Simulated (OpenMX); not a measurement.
# BN (P6_3mc) in OpenMX: reference runs

Aim: a first look at BN with PBE, on the cell as given and on a disturbed one.

All numbers are computed with OpenMX 3.8.5; they aren't measurements. Logs are shortened: lines on timing, memory, paths and dates and some standing lists are left out, and cuts for length are marked.

### Step 1. The crystal as given

It takes space group P6_3mc (No. 186, hexagonal). The conventional cell has a = 2.554 Å, b = 2.554 Å, c = 4.227 Å, α = 90.00°, β = 90.00°, γ = 120.00°. N (site symmetry 3m) has 4 B at 1.57 to 1.58 Å as nearest neighbours. Around B (site symmetry 3m) lie 4 N at 1.57 to 1.58 Å.

Measurements of this composition are mostly on another form, of space group No. 194.

### Step 2. Single point, PBE

Input file BN.dat:

```
System.CurrrentDirectory             ./
System.Name                          BN
DATA.PATH                            ./DFT_DATA13
level.of.stdout                      1
level.of.fileout                     0
Species.Number                       2
<Definition.of.Atomic.Species
  N   N6.0-s2p2d1            N_PBE13
  B   B7.0-s2p2d1            B_PBE13
Definition.of.Atomic.Species>

Atoms.Number                         4
Atoms.SpeciesAndCoordinates.Unit     FRAC
<Atoms.SpeciesAndCoordinates
    1  N     0.3333333333    0.6666666667    0.1252760000   2.500  2.500
    2  N     0.6666666667    0.3333333333    0.6252760000   2.500  2.500
    3  B     0.3333333333    0.6666666667    0.4997240000   1.500  1.500
    4  B     0.6666666667    0.3333333333    0.9997240000   1.500  1.500
Atoms.SpeciesAndCoordinates>

Atoms.UnitVectors.Unit               Ang
<Atoms.UnitVectors
     2.5539396017    0.0000000000    0.0000000000
    -1.2769698009    2.2117765748    0.0000000000
     0.0000000000    0.0000000000    4.2268550000
Atoms.UnitVectors>

scf.XcType                           GGA-PBE
scf.SpinPolarization                 off
scf.ElectronicTemperature            580.226
scf.energycutoff                     400.0
scf.maxIter                          100
scf.EigenvalueSolver                 band
scf.Kgrid                            13 13 7
scf.Mixing.Type                      rmm-diisk
scf.Init.Mixing.Weight               0.05
scf.Min.Mixing.Weight                0.001
scf.Max.Mixing.Weight                0.3
scf.Mixing.History                   25
scf.Mixing.StartPulay                8
scf.criterion                        1.0e-8
scf.stress.tensor                    on
MD.Type                              nomd
```

Potentials or basis: OpenMX 2013 PBE set, N6.0-s2p2d1, B7.0-s2p2d1, grid cutoff 400 Ry.

Launch:

```sh
> openmx BN.dat -nt 1 > BN.std
```

BN.out:

```text
Required cutoff energy (Ryd) for 3D-grids = 400.0000
      Used cutoff energy (Ryd) for 3D-grids = 411.8576, 411.8576, 386.7296
  Num. of grids of a-, b-, and c-axes = 27, 27, 50

  Num.Grid1.    27
  Num.Grid2.    27
  Num.Grid3.    50

  Cell_Volume =    161.126040029411 (Bohr^3)
  GridVol     =      0.004420467491 (Bohr^3)
  Cell vectors (bohr) of the grid cell (gtv)
    gtv_a =  0.178749853281,  0.000000000000,  0.000000000000
    gtv_b = -0.089374926644,  0.154801913864,  0.000000000000
    gtv_c =  0.000000000000,  0.000000000000,  0.159751954869
    |gtv_a| =  0.178749853281
    |gtv_b| =  0.178749853283
    |gtv_c| =  0.159751954869

***********************************************************

***********************************************************
                  SCF history at MD= 1
***********************************************************

   SCF=   1  NormRD=  1.000000000000  Uele= -10.416298839659
   SCF=   2  NormRD=  2.279071107639  Uele= -10.337122973006
   SCF=   3  NormRD=  2.245599287063  Uele= -10.327120165843
   SCF=   4  NormRD=  1.202006502334  Uele= -9.995080176530
   SCF=   5  NormRD=  0.755981229057  Uele= -9.825191248072
   SCF=   6  NormRD=  0.526352411019  Uele= -9.740024917779
   SCF=   7  NormRD=  0.374109588072  Uele= -9.690587955077
   SCF=   8  NormRD=  0.266830289786  Uele= -9.658925937995
   SCF=   9  NormRD=  0.015930661775  Uele= -9.588116821450
   SCF=  10  NormRD=  0.007428869923  Uele= -9.584953713784
   SCF=  11  NormRD=  0.000532058269  Uele= -9.585299035131
   SCF=  12  NormRD=  0.000078285126  Uele= -9.585421849157
   SCF=  13  NormRD=  0.000015413511  Uele= -9.585400263304
   SCF=  14  NormRD=  0.000004163349  Uele= -9.585396346369
   SCF=  15  NormRD=  0.000000089569  Uele= -9.585394940526
   SCF=  16  NormRD=  0.000000009069  Uele= -9.585394913677
   SCF=  17  NormRD=  0.000000002548  Uele= -9.585394911561

***********************************************************
        Total energy (Hartree) at MD = 1
***********************************************************

  Uele.         -9.585394911561

  Ukin.         19.423611654489
  UH0.        -768.152307993711
  UH1.           0.068530609527
  Una.         -20.018574217569
  Unl.          -0.042025258289
  Uxc0.         -4.090388030189
  Uxc1.         -4.090388030189
  Ucore.       750.578599929254
  Uhub.          0.000000000000
  Ucs.           0.000000000000
  Uzs.           0.000000000000
  Uzo.           0.000000000000
  Uef.           0.000000000000
  UvdW           0.000000000000
  Utot.        -26.322941336678

  Note:
[... 19 lines left out ...]
  (see also PRB 72, 045121(2005) for the energy contributions)

  Chemical potential (Hartree)      -0.156250000000

***********************************************************
           Eigenvalues (Hartree) of SCF KS-eq.
***********************************************************

   Chemical Potential (Hatree) =  -0.15625000000000
   Number of States            =  16.00000000000000
   Eigenvalues
              Up-spin           Down-spin

   kloop=0
   k1=  -0.46154 k2=  -0.46154 k3=  -0.42857

    1   -0.87973492330062  -0.87973492330062
    2   -0.86862235115873  -0.86862235115873
    3   -0.67312793596016  -0.67312793596016
    4   -0.65856346340213  -0.65856346340213
    5   -0.47785790617446  -0.47785790617446
    6   -0.45360105416221  -0.45360105416221
    7   -0.44225485443862  -0.44225485443862
    8   -0.41902771849704  -0.41902771849704
    9   -0.04897999959388  -0.04897999959388
   10   -0.03292184012502  -0.03292184012502
   11    0.08087019510618   0.08087019510618
   12    0.08661105155873   0.08661105155873
   13    0.17772502365271   0.17772502365271
   14    0.23744430837665   0.23744430837665
   [... 38 higher levels ...]

   kloop=1
   k1=  -0.46154 k2=  -0.46154 k3=  -0.28571

    1   -0.89041811539378  -0.89041811539378
    2   -0.86027744834957  -0.86027744834957
    3   -0.67272526671565  -0.67272526671565
    4   -0.63266302785762  -0.63266302785762
    5   -0.50362468737649  -0.50362468737649
    6   -0.47607184898963  -0.47607184898963
    7   -0.43622418975408  -0.43622418975408
    8   -0.41602429632694  -0.41602429632694
    9   -0.04611071479481  -0.04611071479481
   10   -0.02472997901393  -0.02472997901393
   11    0.10627272502074   0.10627272502074
   12    0.11801575445018   0.11801575445018
   13    0.13190356062599   0.13190356062599
   14    0.25481614201757   0.25481614201757
   [... 38 higher levels ...]

   [... 589 further k-points ...]

   kloop=591
   k1=   0.00000 k2=  -0.00000 k3=   0.00000

    1   -1.05136965560573  -1.05136965560573
    2   -0.90135106381062  -0.90135106381062
    3   -0.70349295333170  -0.70349295333170
    4   -0.38305409579216  -0.38305409579216
    5   -0.38300856339932  -0.38300856339932
    6   -0.31572144492973  -0.31572144492973
    7   -0.30588961680741  -0.30588961680741
    8   -0.30582290150627  -0.30582290150627
    9    0.00174994083441   0.00174994083441
   10    0.00182568552093   0.00182568552093
   11    0.01210980041028   0.01210980041028
   12    0.05373155664005   0.05373155664005
   13    0.11011324055630   0.11011324055630
   14    0.13141244175251   0.13141244175251
   [... 38 higher levels ...]

***********************************************************
                   Mulliken populations
***********************************************************

  Total spin moment (muB)   0.000000000

                    Up spin      Down spin     Sum           Diff
      1    N      2.890506618  2.890506618   5.781013235   0.000000000
      2    N      2.890506618  2.890506618   5.781013235   0.000000000
      3    B      1.109493382  1.109493382   2.218986765   0.000000000
      4    B      1.109493382  1.109493382   2.218986765   0.000000000

 Sum of MulP: up   =     8.00000 down          =     8.00000
              total=    16.00000 ideal(neutral)=    16.00000

  Decomposed Mulliken populations

    1    N          Up spin      Down spin     Sum           Diff
            multiple
  s           0    0.818512282  0.818512282   1.637024563   0.000000000
   sum over m      0.818512282  0.818512282   1.637024563   0.000000000
  s           1    0.012992929  0.012992929   0.025985858   0.000000000
   sum over m      0.012992929  0.012992929   0.025985858   0.000000000
   sum over m+mul  0.831505211  0.831505211   1.663010421   0.000000000
  px          0    0.678812785  0.678812785   1.357625570   0.000000000
  py          0    0.678778718  0.678778718   1.357557436   0.000000000
  pz          0    0.676724603  0.676724603   1.353449207   0.000000000
   sum over m      2.034316106  2.034316106   4.068632213   0.000000000
  px          1   -0.003664529 -0.003664529  -0.007329057   0.000000000
  py          1   -0.003675393 -0.003675393  -0.007350785   0.000000000
  pz          1   -0.003426039 -0.003426039  -0.006852079   0.000000000
   sum over m     -0.010765961 -0.010765961  -0.021531921   0.000000000
   sum over m+mul  2.023550146  2.023550146   4.047100292   0.000000000
  d3z^2-r^2   0    0.008003292  0.008003292   0.016006584   0.000000000
  dx^2-y^2    0    0.006955303  0.006955303   0.013910605   0.000000000
  dxy         0    0.006958088  0.006958088   0.013916176   0.000000000
  dxz         0    0.006766990  0.006766990   0.013533980   0.000000000
  dyz         0    0.006767588  0.006767588   0.013535176   0.000000000
   sum over m      0.035451261  0.035451261   0.070902522   0.000000000
   sum over m+mul  0.035451261  0.035451261   0.070902522   0.000000000

    2    N          Up spin      Down spin     Sum           Diff
            multiple
  s           0    0.818512282  0.818512282   1.637024563   0.000000000
   sum over m      0.818512282  0.818512282   1.637024563   0.000000000
  s           1    0.012992929  0.012992929   0.025985858   0.000000000
   sum over m      0.012992929  0.012992929   0.025985858   0.000000000
   sum over m+mul  0.831505211  0.831505211   1.663010421   0.000000000
  px          0    0.678812785  0.678812785   1.357625570   0.000000000
  py          0    0.678778718  0.678778718   1.357557436   0.000000000
  pz          0    0.676724603  0.676724603   1.353449207   0.000000000
   sum over m      2.034316106  2.034316106   4.068632213   0.000000000
  px          1   -0.003664529 -0.003664529  -0.007329057   0.000000000
  py          1   -0.003675393 -0.003675393  -0.007350785   0.000000000
  pz          1   -0.003426039 -0.003426039  -0.006852079   0.000000000
   sum over m     -0.010765961 -0.010765961  -0.021531921   0.000000000
   sum over m+mul  2.023550146  2.023550146   4.047100292   0.000000000
  d3z^2-r^2   0    0.008003292  0.008003292   0.016006584   0.000000000
  dx^2-y^2    0    0.006955303  0.006955303   0.013910605   0.000000000
  dxy         0    0.006958088  0.006958088   0.013916176   0.000000000
  dxz         0    0.006766990  0.006766990   0.013533980   0.000000000
  dyz         0    0.006767588  0.006767588   0.013535176   0.000000000
   sum over m      0.035451261  0.035451261   0.070902522   0.000000000
   sum over m+mul  0.035451261  0.035451261   0.070902522   0.000000000

    3    B          Up spin      Down spin     Sum           Diff
            multiple
  s           0    0.230492390  0.230492390   0.460984780   0.000000000
   sum over m      0.230492390  0.230492390   0.460984780   0.000000000
  s           1    0.021548147  0.021548147   0.043096294   0.000000000
   sum over m      0.021548147  0.021548147   0.043096294   0.000000000
   sum over m+mul  0.252040537  0.252040537   0.504081074   0.000000000
  px          0    0.218351179  0.218351179   0.436702358   0.000000000
  py          0    0.218228304  0.218228304   0.436456607   0.000000000
  pz          0    0.213565601  0.213565601   0.427131203   0.000000000
   sum over m      0.650145084  0.650145084   1.300290168   0.000000000
  px          1    0.024555335  0.024555335   0.049110671   0.000000000
  py          1    0.024611995  0.024611995   0.049223989   0.000000000
  pz          1    0.019202050  0.019202050   0.038404099   0.000000000
   sum over m      0.068369380  0.068369380   0.136738759   0.000000000
   sum over m+mul  0.718514464  0.718514464   1.437028927   0.000000000
  d3z^2-r^2   0    0.032158578  0.032158578   0.064317156   0.000000000
  dx^2-y^2    0    0.028382619  0.028382619   0.056765238   0.000000000
  dxy         0    0.028385438  0.028385438   0.056770875   0.000000000
  dxz         0    0.025010651  0.025010651   0.050021302   0.000000000
  dyz         0    0.025001096  0.025001096   0.050002192   0.000000000
   sum over m      0.138938382  0.138938382   0.277876763   0.000000000
   sum over m+mul  0.138938382  0.138938382   0.277876763   0.000000000

    4    B          Up spin      Down spin     Sum           Diff
            multiple
  s           0    0.230492390  0.230492390   0.460984780   0.000000000
   sum over m      0.230492390  0.230492390   0.460984780   0.000000000
  s           1    0.021548147  0.021548147   0.043096294   0.000000000
   sum over m      0.021548147  0.021548147   0.043096294   0.000000000
   sum over m+mul  0.252040537  0.252040537   0.504081074   0.000000000
  px          0    0.218351179  0.218351179   0.436702358   0.000000000
  py          0    0.218228304  0.218228304   0.436456607   0.000000000
  pz          0    0.213565601  0.213565601   0.427131203   0.000000000
   sum over m      0.650145084  0.650145084   1.300290168   0.000000000
  px          1    0.024555335  0.024555335   0.049110671   0.000000000
  py          1    0.024611995  0.024611995   0.049223989   0.000000000
  pz          1    0.019202050  0.019202050   0.038404099   0.000000000
   sum over m      0.068369380  0.068369380   0.136738759   0.000000000
   sum over m+mul  0.718514464  0.718514464   1.437028927   0.000000000
  d3z^2-r^2   0    0.032158578  0.032158578   0.064317156   0.000000000
  dx^2-y^2    0    0.028382619  0.028382619   0.056765238   0.000000000
  dxy         0    0.028385438  0.028385438   0.056770875   0.000000000
  dxz         0    0.025010651  0.025010651   0.050021302   0.000000000
  dyz         0    0.025001096  0.025001096   0.050002192   0.000000000
   sum over m      0.138938382  0.138938382   0.277876763   0.000000000
   sum over m+mul  0.138938382  0.138938382   0.277876763   0.000000000

***********************************************************
       xyz-coordinates (Ang) and forces (Hartree/Bohr)
***********************************************************

<coordinates.forces
  4
    1     N    -0.00000   1.47452   0.52952  -0.000067497532 -0.000092989421  0.000062967680
    2     N     1.27697   0.73726   2.64295   0.000067497123  0.000092989327  0.000062967680
    3     B    -0.00000   1.47452   2.11226  -0.000090347413  0.000001045132 -0.000122245863
    4     B     1.27697   0.73726   4.22569   0.000090347821 -0.000001045037 -0.000122245863
coordinates.forces>

***********************************************************
       Fractional coordinates of the final structure
***********************************************************

     1      N     0.33333333330000   0.66666666670000   0.12527600000000
     2      N     0.66666666670000   0.33333333330000   0.62527600000000
     3      B     0.33333333330000   0.66666666670000   0.49972400000000
     4      B     0.66666666670000   0.33333333330000   0.99972400000000
```

Wall time 4.8 min (1 thread of Arm Neoverse V1, shared host); peak memory 0.97 GiB.

What came out:

| Item | Value |
| --- | --- |
| Free energy | -716.2837 eV |
| Pressure | 1.5 GPa |
| Largest force | 0.008 eV/Å |
| Band gap on the k mesh | 5.53 eV, indirect (least direct gap 8.36 eV) |
| Mulliken charges | N -0.78; B +0.78 e |

Forces on the atoms (eV/Å):
```
N   -0.003 -0.005  0.003
N    0.003  0.005  0.003
B   -0.005  0.000 -0.006
B    0.005  0.000 -0.006
```

Levels at points of the mesh, in eV from the valence-band top:
| k point | band 5 | band 6 | band 7 | band 8 | band 9 | band 10 | band 11 | band 12 |
| --- | --- | --- | --- | --- | --- | --- | --- | --- |
| (0.00, 0.00, 0.00) | -2.10 | -0.27 | 0.00 | 0.00 | 8.37 | 8.37 | 8.65 | 9.78 |

Caveat: Mulliken charges move with the basis; an odd mesh through Γ misses points on the zone boundary, where band edges often lie; the basis of atomic orbitals isn't converged, which shifts pressures, moduli and gaps. Expect the measured gap to be larger: semilocal functionals such as PBE lack the derivative discontinuity.

(Continued in part 2 of 2.)
